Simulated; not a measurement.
# PtRh: what changed settings do

The task: vary one input for PtRh at random, run each variation, and where one fails, undo its changes one group at a time.

Method: DFT PBE, scalar-relativistic, plane waves, PAW for the reference; the trials change it, as their inputs show.

10 further runs of the same task are left out: 1 for a known fault of the program, 2 that didn't finish, 7 set aside as unsound or not needed.

## 1. The structure to begin with

Symmetry: R-3m, No. 166, trigonal system. Conventional cell: a = 2.741 Å, b = 2.741 Å, c = 13.429 Å, α = 90.00°, β = 90.00°, γ = 120.00°. Around Rh (site symmetry -3m) lie 6 Rh at 2.74 Å and 6 Pt at 2.74 Å. Around Pt (site symmetry -3m) lie 6 Pt at 2.74 Å and 6 Rh at 2.74 Å.

Coordinates:

```xyz
2
Lattice="1.3703 0.7911 4.4762 -1.3703 0.7911 4.4762 0.0000 -1.5822 4.4762" Properties=species:S:1:pos:R:3 pbc="T T T"
Rh    0.0000    0.0000    6.7144
Pt    0.0000    0.0000    0.0000
```

Source of the structure: the Materials Project (structure only). It is taken as it stands there.

## 2. The reference input

The input, input.yaml:

```yaml
crystal:
  lattice:
    - [1.370260657, 0.7911203592, 4.4762400203]
    - [-1.370260657, 0.7911203592, 4.4762400203]
    - [0.0, -1.5822407183, 4.4762400203]
  atoms:
    - { symbol: Rh, position: [0.5, 0.5, 0.5] }
    - { symbol: Pt, position: [0.0, 0.0, 0.0] }
basis:
  ecutwfc: 420
kpoints:
  mp_grid: { grid: [6, 6, 6] }
hamiltonian:
  xc: pbe
scf:
  occupations: { method: gaussian, width: 0.1 }
output:
  forces: true
  stress: true
  eigenvalues: true
```

It was run beforehand and gave: -9462.9606 eV/atom at zero smearing, pressure 4.77 GPa, largest force 0.000 eV/Å, no gap on the mesh, in 8 SCF cycles and 2.8 s.

These settings were drawn at random to show what each does; none of the numbers is a converged property of the crystal. Energies are extrapolated to zero smearing. Many trials also carry a cap on SCF cycles, which stays when other changes are undone.

## 3. Trial 1

Changes to input.yaml since step 2:

```diff
@@ -9,9 +9,11 @@
 basis:
-  ecutwfc: 420
+  ecutwfc: 320
 kpoints:
-  mp_grid: { grid: [6, 6, 6] }
+  mp_grid: { grid: [3, 3, 3] }
+  band_path: { path: [[0, 0, 0], [0.5, 0, 0], [0.5, 0.5, 0.5]], npoints: 4 }
 hamiltonian:
-  xc: pbe
+  xc: pbesol
 scf:
-  occupations: { method: gaussian, width: 0.1 }
+  occupations: { method: fermi_dirac, width: 0.14 }
+  n_extra_bands: 30
 output:
@@ -20 +22,2 @@
   eigenvalues: true
+accuracy: low
```

The run is started by

```
$ dft run input.yaml --threads 1 --pin off --max-ram 1331MiB --backend cpu --events-out ev --progress --plain --runs-dir out
```

Standard output (excerpt; [...] marks lines left out):

```text
Warning: basis.ecutwfc = 320 eV is below the records' recommended 420 eV, and the density's cutoff is lower with it unless basis.ecutrho_ratio is high enough to keep the records' density cutoff: compare with a run at a higher cutoff
Warning: RAYON_NUM_THREADS=1 ignored (pool sized by the plan → 1); use --threads N
[...]
scf.n_extra_bands = 30 over 18 filled bands (N_el = 35.0): the run solves 48 bands
[...]
Pseudopotentials: kind: paw
Pseudopotential: Rh, paw, valence charge 17, recommended cutoff 420 eV (normal), Rh.paw
Pseudopotential: Pt, paw, valence charge 18, recommended cutoff 420 eV (normal), Pt.paw
Functional definition: PBEsol
[...]
Crystal: 2 atoms, lattice volume = 29.115 Å³
Basis set: ecut = 320 eV, 349 PW (Γ), FFT grids on a1−a3, a2−a3, a3, exchange–correlation on 32×32×60 points (8 copies of the dense FFT grid, shifted against one another)
Bands: 48, of which v1, the nominal top of the filled ones, is band 18 counted from 1 (17 counted from 0)
Symmetry: 12 space group operations
Space group: R-3m (ITA 166), of the structure as read, at distance tolerance 3.1e-5 Å
k-points: 6 of 27
[...]
SCF iter   1: F=—  HF=-18721.856711 eV  |F-HF|=—  |Δ(HF+E_count)|=         —  Δρ=4.66e-2  dr2=1.03e0  ethr=1.77e-3  ⟨swp⟩=5.0  Hψ=1127  notcnv=0  defer=97
[...]
SCF iter   8: F=-18721.761434 eV  HF=-18721.761434 eV  |F-HF|=1.90e-8  |Δ(HF+E_count)|=   1.22e-7  Δρ=1.25e-5  dr2=2.84e-8  ethr=2.86e-10  ⟨swp⟩=9.3  Hψ=1577  notcnv=0
[...]
NSCF: frozen V_eff on 9 k-points
SCF converged after 8 iterations
Free energy (F): -18721.761434 eV
[...]
E sigma→0 (E₀):  -18721.590122 eV
Entropy (-TS):   -0.342623 eV (-171.312 meV/atom)
Fermi energy:    22.046439 eV
[...]
--- Forces (eV/Å), atoms counted from 1 ---
  atom   1  Rh     0.00000000     0.00000000    -0.00000000
  atom   2  Pt    -0.00000000     0.00000000     0.00000000
[...]
--- Stress (GPa, compression-positive) ---
       13.811766      -0.000000       0.000000
        0.000000      13.811766      -0.000000
        0.000000      -0.000000     -19.126630
  P = ⅓ Tr σ = 2.8323 GPa (28.323 kbar)
--- Band table (eV; the first three rows and the last of 6) ---
[...]
```

It took 1.9 s on 1 thread of an x86-64 CPU, shared host; peak memory 0.3 GiB.

The run converges in 8 SCF iterations on 6 irreducible k-points: pressure 2.83 GPa, no gap on the mesh. It warns that the cutoff lies under the recommended one.

## 4. Trial 2

Changes to input.yaml since step 2:

```diff
@@ -11,3 +11,3 @@
 kpoints:
-  mp_grid: { grid: [6, 6, 6] }
+  mp_grid: { grid: [3, 3, 3] }
 hamiltonian:
```

The run is started by

```
$ dft run input.yaml --threads 1 --pin off --max-ram 1331MiB --backend cpu --events-out ev --progress --plain --runs-dir out
```

Standard output (excerpt; [...] marks lines left out):

```text
Warning: RAYON_NUM_THREADS=1 ignored (pool sized by the plan → 1); use --threads N
[...]
Pseudopotentials: kind: paw
Pseudopotential: Rh, paw, valence charge 17, recommended cutoff 420 eV (normal), Rh.paw
Pseudopotential: Pt, paw, valence charge 18, recommended cutoff 420 eV (normal), Pt.paw
Functional definition: PBE
[...]
Crystal: 2 atoms, lattice volume = 29.115 Å³
Basis set: ecut = 420 eV, 555 PW (Γ), FFT grids on a1−a3, a2−a3, a3, exchange–correlation on 40×40×64 points (8 copies of the dense FFT grid, shifted against one another)
Bands: 22, of which v1, the nominal top of the filled ones, is band 18 counted from 1 (17 counted from 0)
Symmetry: 12 space group operations
Space group: R-3m (ITA 166), of the structure as read, at distance tolerance 3.1e-5 Å
k-points: 6 of 27
[...]
SCF iter   1: F=—  HF=-18925.082757 eV  |F-HF|=—  |Δ(HF+E_count)|=         —  Δρ=4.67e-2  dr2=9.39e-1  ethr=1.77e-3  ⟨swp⟩=5.2  Hψ=535  notcnv=0
[...]
SCF iter   8: F=-18925.024327 eV  HF=-18925.024327 eV  |F-HF|=2.35e-9  |Δ(HF+E_count)|=   4.60e-8  Δρ=5.63e-6  dr2=6.92e-9  ethr=2.86e-10  ⟨swp⟩=5.0  Hψ=474  notcnv=0
[...]
SCF converged after 8 iterations
Free energy (F): -18925.024327 eV
[...]
E sigma→0 (E₀):  -18925.005157 eV
Entropy (-TS):   -0.038341 eV (-19.170 meV/atom)
Fermi energy:    22.156791 eV
[...]
--- Forces (eV/Å), atoms counted from 1 ---
  atom   1  Rh     0.00000000     0.00000000     0.00000000
  atom   2  Pt    -0.00000000     0.00000000    -0.00000000
[...]
--- Stress (GPa, compression-positive) ---
       22.823344      -0.000000       0.000000
       -0.000000      22.823344      -0.000000
       -0.000000      -0.000000      -8.606618
  P = ⅓ Tr σ = 12.3467 GPa (123.467 kbar)
--- Band table (eV; the first three rows and the last of 6) ---
  k-point 0: bands = ["-76.0791", "-56.2416", "-30.4298", "-30.0172", "-30.0172", "-24.1067", "-23.8682", "-23.8682", "13.2896", "16.0644", "18.8573", "18.8573", "19.2121", "19.3748", "19.3748", "21.2464", "21.2464", "22.6870", "22.8196", "22.8196", "29.7494", "37.3508"]
[...]
```

Run time: 1.2 s. Hardware: 1 thread of an x86-64 CPU, shared host; peak memory 0.29 GiB.

The run converges in 8 SCF iterations on 6 irreducible k-points: energy 458 meV per atom above the reference, pressure 12.35 GPa, no gap on the mesh.

## 5. Trial 3

Changes to input.yaml since step 2:

```diff
@@ -11,5 +11,6 @@
 kpoints:
-  mp_grid: { grid: [6, 6, 6] }
+  mp_grid: { grid: [3, 3, 3] }
 hamiltonian:
   xc: pbe
+  hubbard: { sites: [{ species: Rh, l: d, u_eff: 2.6 }] }
 scf:
@@ -20 +21,2 @@
   eigenvalues: true
+  populations: true
```

The run is started by

```
$ dft run input.yaml --threads 1 --pin off --max-ram 1331MiB --backend cpu --events-out ev --progress --plain --runs-dir out
```

Standard output (excerpt; [...] marks lines left out):

```text
Warning: RAYON_NUM_THREADS=1 ignored (pool sized by the plan → 1); use --threads N
[...]
Rh: projections on atomic orbitals take those of the free atom [Ar 3d10] 4s2 4p6 4d8 5s1, of charge +0.00 (hamiltonian.pseudopotentials.projection_atoms); the dataset's partial waves leave at most 8.9e-6 of an orbital's norm unspanned inside its sphere
Pt: projections on atomic orbitals take those of the free atom [Kr 4d10 4f14] 5s2 5p6 5d9 6s1, of charge +0.00 (hamiltonian.pseudopotentials.projection_atoms); the dataset's partial waves leave at most 9.1e-5 of an orbital's norm unspanned inside its sphere
[...]
Pseudopotentials: kind: paw
Pseudopotential: Rh, paw, valence charge 17, recommended cutoff 420 eV (normal), Rh.paw
Pseudopotential: Pt, paw, valence charge 18, recommended cutoff 420 eV (normal), Pt.paw
Functional definition: PBE
[...]
Crystal: 2 atoms, lattice volume = 29.115 Å³
[...]
SCF iter  12: F=-18923.013993 eV  HF=-18923.013993 eV  |F-HF|=2.10e-9  |Δ(HF+E_count)|=   1.32e-8  Δρ=9.53e-6  dr2=7.97e-9  ethr=2.86e-10  ⟨swp⟩=4.3  Hψ=400  notcnv=0
[...]
SCF converged after 12 iterations
Free energy (F): -18923.013993 eV
[...]
E sigma→0 (E₀):  -18922.995294 eV
Entropy (-TS):   -0.037398 eV (-18.699 meV/atom)
Fermi energy:    21.802247 eV
[...]
--- Forces (eV/Å), atoms counted from 1 ---
  atom   1  Rh     0.00000000    -0.00000000     0.00000000
  atom   2  Pt    -0.00000000     0.00000000    -0.00000000
[...]
--- Stress (GPa, compression-positive) ---
       22.881332      -0.000000       0.000000
       -0.000000      22.881332      -0.000000
        0.000000      -0.000000      -9.994133
  P = ⅓ Tr σ = 11.9228 GPa (119.228 kbar)
--- Band table (eV; the first three rows and the last of 6) ---
[... band rows left out ...]
[...]
Occupation matrices written to <dir>
--- Löwdin populations: 2 sites ---
  site symbol       q [e]
     0     Rh     16.9972
     1     Pt     17.7956
  spilling = 0.005919 (of n_electrons = 35.000000)
```

Wall time 3.6 s (1 thread of an x86-64 CPU, shared host); peak memory 0.3 GiB.

The run converges in 12 SCF iterations on 6 irreducible k-points: pressure 11.92 GPa, no gap on the mesh. It warns that the count of filled bands differs between k-points. Under a U the state reached may not be the lowest.

## 6. The trials side by side

| trial | keys drawn | first outcome | set back | last run, energy against the reference (per atom) | its CPU time |
| --- | --- | --- | --- | --- | --- |
| 1 | the band count, the wavefunction cutoff, the k-points, the occupations, the task, the functional, the grid and accuracy keys | converged | none | n/a | 1.9 s |
| 2 | the k-points | converged | none | 458 meV | 1.2 s |
| 3 | the Hubbard term, the k-points, the outputs asked | converged | none | n/a | 3.5 s |

Of the 3 drawn inputs in this table 3 converged at once. Energies (at zero smearing) are compared only where functional, U, dispersion, potentials, charge, fields and number of atoms are the reference's. These settings were drawn at random to show what each does; none of the numbers is a converged property of the crystal.
